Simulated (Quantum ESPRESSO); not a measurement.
# SnAu (Yuanjiangite) (P6_3/mmc) in Quantum ESPRESSO: reference runs

How does SnAu (Yuanjiangite) come out in PBEsol? The cell is run as given and disturbed.

Everything below comes from runs of Quantum ESPRESSO 7.5. Logs are shortened: lines on timing, memory, paths and dates and some standing lists are left out, and cuts for length are marked.

### Step 1. The structure

The structure is hexagonal, space group P6_3/mmc (No. 194). Conventional cell: a = 4.314 Å, b = 4.314 Å, c = 5.512 Å, α = 90.00°, β = 90.00°, γ = 120.00°. Au (site symmetry -3m) is surrounded by 2 Au at 2.76 Å and 6 Sn at 2.85 Å. Sn (site symmetry -6m2) has 6 Au at 2.85 Å as nearest neighbours.

### Step 2. Single point, PBEsol

File pw.in:

```
&CONTROL
  calculation = 'scf'
  prefix = 'pwscf'
  outdir = './tmp'
  pseudo_dir = './pseudo'
  tprnfor = .true.
  tstress = .true.
  disk_io = 'low'
/
&SYSTEM
  ibrav = 0
  celldm(1) = 8
  nat = 4
  ntyp = 2
  ecutwfc = 68
  ecutrho = 544
  nbnd = 34
  occupations = 'smearing'
  smearing = 'fd'
  degauss = 0.00367493
/
&ELECTRONS
  conv_thr = 8d-10
  electron_maxstep = 120
  mixing_beta = 0.5
/
ATOMIC_SPECIES
Au   196.9666 au_pbesol_v1.uspp.F.UPF
Sn   118.7100 sn_pbesol_v1.4.uspp.F.UPF
CELL_PARAMETERS alat
  1.0190348127044   0.0000000000000   0.0000000000000
 -0.5095174063522   0.8825100351366   0.0000000000000
  0.0000000000000   0.0000000000000   1.3020212998672
ATOMIC_POSITIONS crystal
Au     0.0000000000    0.0000000000    0.5000000000
Au     0.0000000000    0.0000000000    0.0000000000
Sn     0.6666666667    0.3333333333    0.7500000000
Sn     0.3333333333    0.6666666667    0.2500000000
K_POINTS automatic
7 7 5 0 0 0
```

File pp_density.in:

```
&INPUTPP
  prefix = 'pwscf'
  outdir = './tmp'
  filplot = 'density.dat'
  plot_num = 0
/
&PLOT
  nfile = 1
  filepp(1) = 'density.dat'
  iflag = 3
  output_format = 6
  fileout = 'density.cube'
/
```

File pp_potential.in:

```
&INPUTPP
  prefix = 'pwscf'
  outdir = './tmp'
  filplot = 'potential.dat'
  plot_num = 11
/
&PLOT
  nfile = 1
  filepp(1) = 'potential.dat'
  iflag = 3
  output_format = 6
  fileout = 'potential.cube'
/
```

Potentials or basis: GBRV 1.5 PBEsol.

Started as:

```
OMP_NUM_THREADS=1 mpirun -n 2 pw.x -nk 2 -in pw.in > pw.out
OMP_NUM_THREADS=1 mpirun -n 1 pp.x -in pp_density.in > pp_density.out
OMP_NUM_THREADS=1 mpirun -n 1 pp.x -in pp_potential.in > pp_potential.out
```

pw.out:

```text
This program is part of the open-source Quantum ESPRESSO suite
     for quantum simulation of materials; please cite
         "P. Giannozzi et al., J. Phys.:Condens. Matter 21 395502 (2009);
         "P. Giannozzi et al., J. Phys.:Condens. Matter 29 465901 (2017);
         "P. Giannozzi et al., J. Chem. Phys. 152 154105 (2020);
     in publications or presentations arising from this work. More details at

     Message from routine setup:
     using ibrav=0 with symmetry is DISCOURAGED, use correct ibrav instead

     K-points division:     npool     =       2
     Subspace diagonalization in iterative solution of the eigenvalue problem:
     a serial algorithm will be used

     G-vector sticks info
     --------------------
     sticks:   dense  smooth     PW     G-vecs:    dense   smooth      PW
     Sum        2491    1261    349               128399    45379    6797

     Using Slab Decomposition

     bravais-lattice index     =            0
     lattice parameter (alat)  =       8.0000  a.u.
     unit-cell volume          =     599.5104 (a.u.)^3
     number of atoms/cell      =            4
     number of atomic types    =            2
     number of electrons       =        50.00
     number of Kohn-Sham states=           34
     kinetic-energy cutoff     =      68.0000  Ry
     charge density cutoff     =     544.0000  Ry
     scf convergence threshold =      8.0E-10
     mixing beta               =       0.5000
     number of iterations used =            8  plain     mixing
     Exchange-correlation= SLA  PW   PSX  PSC
                           (   1   4  10   8   0   0   0)

     celldm(1)=   8.000000  celldm(2)=   0.000000  celldm(3)=   0.000000
     celldm(4)=   0.000000  celldm(5)=   0.000000  celldm(6)=   0.000000

     crystal axes: (cart. coord. in units of alat)
               a(1) = (   1.019035   0.000000   0.000000 )
               a(2) = (  -0.509517   0.882510   0.000000 )
               a(3) = (   0.000000   0.000000   1.302021 )

     reciprocal axes: (cart. coord. in units 2 pi/alat)
               b(1) = (  0.981321  0.566566 -0.000000 )
               b(2) = (  0.000000  1.133132  0.000000 )
               b(3) = (  0.000000 -0.000000  0.768037 )

     PseudoPot. # 1 for Au read from file:
     au_pbesol_v1.uspp.F.UPF
     Pseudo is Ultrasoft + core correction, Zval = 11.0
     Generated by new atomic code, or converted to UPF format
     Using radial grid of  985 points,  7 beta functions with:
                l(1) =   0
                l(2) =   0
                l(3) =   1
                l(4) =   1
                l(5) =   2
                l(6) =   2
                l(7) =   3
     Q(r) pseudized with  6 coefficients,  rinner =    1.900   1.900   1.900
                                                       1.900   1.900   1.900
                                                       1.900

     PseudoPot. # 2 for Sn read from file:
     sn_pbesol_v1.4.uspp.F.UPF
     Pseudo is Ultrasoft + core correction, Zval = 14.0
     Generated by new atomic code, or converted to UPF format
     Using radial grid of  891 points,  6 beta functions with:
                l(1) =   0
                l(2) =   0
                l(3) =   1
                l(4) =   1
                l(5) =   2
                l(6) =   2
     Q(r) pseudized with  8 coefficients,  rinner =    1.350   1.350   1.350
                                                       1.350   1.350

     atomic species   valence    mass     pseudopotential
     Au               11.00   196.96660     Au( 1.00)
     Sn               14.00   118.71000     Sn( 1.00)

     24 Sym. Ops., with inversion, found (12 have fractional translation)

   Cartesian axes

     site n.     atom                  positions (alat units)
         1        Au     tau(   1) = (   0.0000000   0.0000000   0.6510106  )
         2        Au     tau(   2) = (   0.0000000   0.0000000   0.0000000  )
         3        Sn     tau(   3) = (   0.5095174   0.2941700   0.9765160  )
         4        Sn     tau(   4) = (  -0.0000000   0.5883400   0.3255053  )

     number of k points=    24  Fermi-Dirac smearing, width (Ry)=  0.0037
                       cart. coord. in units 2pi/alat
        k(    1) = (   0.0000000   0.0000000   0.0000000), wk =   0.0081633
        k(    2) = (   0.0000000   0.0000000   0.1536073), wk =   0.0163265
        k(    3) = (   0.0000000   0.0000000   0.3072146), wk =   0.0163265
        k(    4) = (   0.0000000   0.1618759   0.0000000), wk =   0.0489796
        k(    5) = (   0.0000000   0.1618759   0.1536073), wk =   0.0979592
        k(    6) = (   0.0000000   0.1618759   0.3072146), wk =   0.0979592
[... 16 lines left out ...]
        k(   23) = (   0.2803774   0.4856278   0.1536073), wk =   0.0979592
        k(   24) = (   0.2803774   0.4856278   0.3072146), wk =   0.0979592

     Dense  grid:   128399 G-vectors     FFT dimensions: (  64,  64,  80)

     Smooth grid:    45379 G-vectors     FFT dimensions: (  45,  45,  60)

     Initial potential from superposition of free atoms

     starting charge      47.9997, renormalised to      50.0000
     Starting wfcs are   36 randomized atomic wfcs

     Self-consistent Calculation

     iteration #  1     ecut=    68.00 Ry     beta= 0.50
     Davidson diagonalization with overlap
     ethr =  1.00E-02,  avg # of iterations =  6.3

     total energy              =    -546.61964723 Ry
     estimated scf accuracy    <       2.32354684 Ry

     iteration #  2     ecut=    68.00 Ry     beta= 0.50
     Davidson diagonalization with overlap
     ethr =  4.65E-03,  avg # of iterations =  2.0

     total energy              =    -547.26072798 Ry
     estimated scf accuracy    <       0.69140982 Ry

     iteration #  3     ecut=    68.00 Ry     beta= 0.50
     Davidson diagonalization with overlap
     ethr =  1.38E-03,  avg # of iterations =  2.0

     total energy              =    -547.39268985 Ry
     estimated scf accuracy    <       0.00577164 Ry

     iteration #  4     ecut=    68.00 Ry     beta= 0.50
     Davidson diagonalization with overlap
     ethr =  1.15E-05,  avg # of iterations =  7.2

     total energy              =    -547.39789638 Ry
     estimated scf accuracy    <       0.00203528 Ry

     iteration #  5     ecut=    68.00 Ry     beta= 0.50
     Davidson diagonalization with overlap
     ethr =  4.07E-06,  avg # of iterations =  2.1

     total energy              =    -547.39831771 Ry
     estimated scf accuracy    <       0.00022340 Ry

     iteration #  6     ecut=    68.00 Ry     beta= 0.50
     Davidson diagonalization with overlap
     ethr =  4.47E-07,  avg # of iterations =  2.4

     total energy              =    -547.39839258 Ry
     estimated scf accuracy    <       0.00000297 Ry

     iteration #  7     ecut=    68.00 Ry     beta= 0.50
     Davidson diagonalization with overlap
     ethr =  5.94E-09,  avg # of iterations =  6.3

     total energy              =    -547.39839883 Ry
     estimated scf accuracy    <       0.00000021 Ry

     iteration #  8     ecut=    68.00 Ry     beta= 0.50
     Davidson diagonalization with overlap
     ethr =  4.15E-10,  avg # of iterations =  3.0

     total energy              =    -547.39839892 Ry
     estimated scf accuracy    <       0.00000003 Ry

     iteration #  9     ecut=    68.00 Ry     beta= 0.50
     Davidson diagonalization with overlap
     ethr =  6.23E-11,  avg # of iterations =  2.6

     total energy              =    -547.39839893 Ry
     estimated scf accuracy    <          5.9E-09 Ry

     iteration # 10     ecut=    68.00 Ry     beta= 0.50
     Davidson diagonalization with overlap
     ethr =  1.17E-11,  avg # of iterations =  2.5

     End of self-consistent calculation

          k = 0.0000 0.0000 0.0000 (  5703 PWs)   bands (ev):

    -8.9499  -8.9499  -8.9315  -8.9315  -8.9245  -8.9245  -8.9087  -8.8905
    -8.8829  -8.8829   1.5388   5.7967   6.1263   6.3005   6.3005   6.3374
     7.1412   7.1412   7.8388   7.8388   8.8039   8.8039  11.7444  13.4932
    13.4932  15.4838  15.7071  15.9814  15.9814  16.8045  18.5338  18.5338
    20.0630  20.2891

          k = 0.0000 0.0000 0.1536 (  5721 PWs)   bands (ev):

    -8.9485  -8.9485  -8.9334  -8.9334  -8.9203  -8.9203  -8.9067  -8.8919
    -8.8868  -8.8868   1.7619   4.7478   6.0545   6.4440   6.4440   7.2377
     7.2377   7.4774   7.7084   7.7084   8.5159   8.5159  11.5534  13.9020
    13.9020  14.9921  15.9074  15.9074  16.0028  16.9231  18.4260  18.4261
    19.0164  19.4919

          k = 0.0000 0.0000 0.3072 (  5680 PWs)   bands (ev):

    -8.9441  -8.9441  -8.9383  -8.9383  -8.9097  -8.9097  -8.9017  -8.8970
    -8.8970  -8.8961   2.4104   3.4312   6.7576   6.8371   6.8371   7.3363
     7.3363   7.5161   7.5161   7.5600   7.9640   7.9640  12.0729  13.5199
    14.7843  14.7843  15.5593  15.5593  17.1441  17.2103  18.1338  18.3326
    18.3326  18.6560

          k = 0.0000 0.1619 0.0000 (  5707 PWs)   bands (ev):

    -8.9496  -8.9458  -8.9327  -8.9283  -8.9279  -8.9221  -8.9040  -8.8890
    -8.8877  -8.8828   1.7768   5.3393   5.7827   6.3169   6.5831   7.0565
     7.1834   7.3001   7.7603   7.8787   8.7884   8.8052  11.5858  11.6834
    12.7842  14.3964  16.4471  16.5502  16.9646  17.2631  18.1852  18.9361
    19.1561  19.4396

          k = 0.0000 0.1619 0.1536 (  5673 PWs)   bands (ev):

    -8.9476  -8.9466  -8.9341  -8.9303  -8.9230  -8.9183  -8.9032  -8.8910
    -8.8888  -8.8867   1.9966   4.7266   6.0435   6.4139   6.4609   7.1463
     7.2644   7.6263   7.7641   7.8726   8.4861   8.5067  11.5083  12.0564
    13.1974  14.2653  15.9105  16.0850  16.6821  17.5433  17.7351  18.8900
    19.4123  19.7485

          k = 0.0000 0.1619 0.3072 (  5678 PWs)   bands (ev):

    -8.9448  -8.9423  -8.9394  -8.9357  -8.9121  -8.9086  -8.9035  -8.8966
    -8.8944  -8.8919   2.6297   3.5990   6.6964   6.7662   6.8559   7.1412
     7.3239   7.5263   7.5928   7.6571   7.9449   7.9642  12.0206  12.6093
    13.9287  14.1290  14.7915  15.1884  16.6571  17.1924  18.3997  19.0499
    19.5077  19.6844
[... 115 lines left out ...]
    -8.9382  -8.9330  -8.9323  -8.9286  -8.9207  -8.9192  -8.9079  -8.8982
    -8.8810  -8.8793   4.2068   4.3714   6.0865   6.7222   6.8922   7.0070
     7.3849   7.7981   7.8682   7.9065   7.9826   8.1996   8.7698   9.1588
    11.1794  12.2499  15.3309  16.6106  16.9644  17.7722  20.3742  20.7336
    21.0128  22.0987

          k = 0.2804 0.4856 0.0000 (  5669 PWs)   bands (ev):

    -8.9660  -8.9370  -8.9281  -8.9227  -8.9223  -8.9126  -8.9063  -8.8855
    -8.8837  -8.8727   3.9770   4.3422   5.0838   6.3243   6.5469   7.3744
     7.5175   7.6741   7.9404   8.6169   8.6672   8.7561   8.7833  10.9982
    11.7409  13.2331  13.6274  13.9919  14.3679  18.2596  19.5563  21.1512
    21.7433  22.8569

          k = 0.2804 0.4856 0.1536 (  5669 PWs)   bands (ev):

    -8.9577  -8.9342  -8.9289  -8.9263  -8.9201  -8.9148  -8.9079  -8.8835
    -8.8828  -8.8808   4.0936   4.3641   5.3570   6.4466   6.6335   7.3224
     7.5527   7.5788   7.9308   8.2735   8.4522   8.8130   9.1195   9.7314
    11.2335  12.0495  14.2853  15.5499  16.1374  18.3565  19.8299  20.6303
    21.0432  22.3656

          k = 0.2804 0.4856 0.3072 (  5690 PWs)   bands (ev):

    -8.9371  -8.9316  -8.9297  -8.9242  -8.9202  -8.9165  -8.9144  -8.9038
    -8.8801  -8.8794   4.2896   4.3796   6.2187   6.7530   6.7861   7.2702
     7.2937   7.7213   7.7875   7.8758   7.8998   8.1415   9.1181   9.5244
    10.4770  10.9732  16.3265  17.4448  18.0885  18.3922  19.5534  20.1904
    20.6511  21.3864

     the Fermi energy is    12.5367 ev

!    total energy              =    -547.39839893 Ry
     estimated scf accuracy    <          4.1E-10 Ry
     smearing contrib. (-TS)   =      -0.00133598 Ry
     internal energy E=F+TS    =    -547.39706295 Ry

     The total energy is F=E-TS. E is the sum of the following terms:
     one-electron contribution =    -101.61699427 Ry
     hartree contribution      =      97.48576696 Ry
     xc contribution           =    -209.11899625 Ry
     ewald contribution        =    -334.14683940 Ry

     convergence has been achieved in  10 iterations

     Forces acting on atoms (cartesian axes, Ry/au):

     atom    1 type  1   force =     0.00000000   -0.00000000    0.00000000
     atom    2 type  1   force =     0.00000000    0.00000000    0.00000000
     atom    3 type  2   force =    -0.00000000   -0.00000000   -0.00000000
     atom    4 type  2   force =     0.00000000    0.00000000    0.00000000

     Total force =     0.000000     Total SCF correction =     0.000000

     Computing stress (Cartesian axis) and pressure

          total   stress  (Ry/bohr**3)                   (kbar)     P=       11.94
   0.00006137  -0.00000000   0.00000000            9.03       -0.00        0.00
  -0.00000000   0.00006137   0.00000000           -0.00        9.03        0.00
   0.00000000   0.00000000   0.00012068            0.00        0.00       17.75

=------------------------------------------------------------------------------=
   JOB DONE.
=------------------------------------------------------------------------------=
```

It took 96 s on 2 MPI ranks of Intel Xeon Platinum 8175M at 2.50GHz (Skylake/Cascade Lake), shared host; peak memory 1.1 GiB.

What came out:

| Item | Value |
| --- | --- |
| Free energy | -7447.7346 eV |
| Pressure | 1.2 GPa |
| Band gap on the k mesh | none (metal or under the smearing width) |

Levels at points of the mesh, in eV from the Fermi level:
```csv
k point,band 21,band 22,band 23,band 24,band 25,band 26,band 27,band 28,band 29,band 30
"(0.00, 0.00, 0.00)",-3.73,-3.73,-0.79,0.96,0.96,2.95,3.17,3.44,3.44,4.27
```

(Continued in part 2 of 2.)
